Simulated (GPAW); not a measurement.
Input of a GPAW 26.7.0 run:

Contents of run.py:

```python
from ase import Atoms
from ase.calculators.mixing import SumCalculator
from ase.filters import FrechetCellFilter
from ase.io import write
from ase.optimize import BFGS
from dftd3.ase import DFTD3
from gpaw import GPAW, PW, setup_paths

setup_paths.insert(0, '.')

atoms = Atoms(['Ru', 'Nb'],
              cell=[[3.184, 0.0, 0.0],
                    [0.0, 3.184, 0.0],
                    [0.0, 0.0, 3.184]],
              scaled_positions=[[0.5, 0.5, 0.5],
                                [0.0, 0.0, 0.0]],
              pbc=True)

calc = GPAW(mode=PW(600),
            xc='PBEsol',
            kpts={'size': (8, 8, 8), 'gamma': True},
            occupations={'name': 'fermi-dirac', 'width': 0.05},
            nbands=28,
            convergence={'density': 1e-05, 'forces': 0.0001},
            maxiter=150,
            txt='gpaw.txt')
atoms.calc = SumCalculator([calc, DFTD3(method='pbesol', damping='d3bj')])
opt = BFGS(FrechetCellFilter(atoms), trajectory='relax.traj', logfile='-')
done = opt.run(fmax=0.02, steps=60)
calc.write('gs.gpw')
write('result.traj', atoms)
print('Converged:', done)
print('Cell:', atoms.cell.cellpar().round(4))
print('Volume:', round(atoms.get_volume(), 4))
print(atoms.get_scaled_positions().round(5))
```

Potentials or basis: PAW data sets generated in the run's folder for this functional, pw.

Command:

```sh
$ gpaw-setup -f PBEsol Nb Ru
$ OMP_NUM_THREADS=1 python run.py
```

(1) What does it give for the space group after relaxing (to 0.05 Å)?

(2) Estimate the relaxed volume.

## Answers

(1) Pm-3m (No. 221).

(2) 15.00 Å³/atom.

Caveat: the real-space grid changes only in steps as the cell moves; pairwise dispersion overbinds metals, which lowers pressure and volume.

Time and hardware: the PBEsol+D3(BJ) cell relaxation behind this (2 atoms in its input) took 81 s on one thread of Arm Neoverse V1. The host was shared with other jobs.
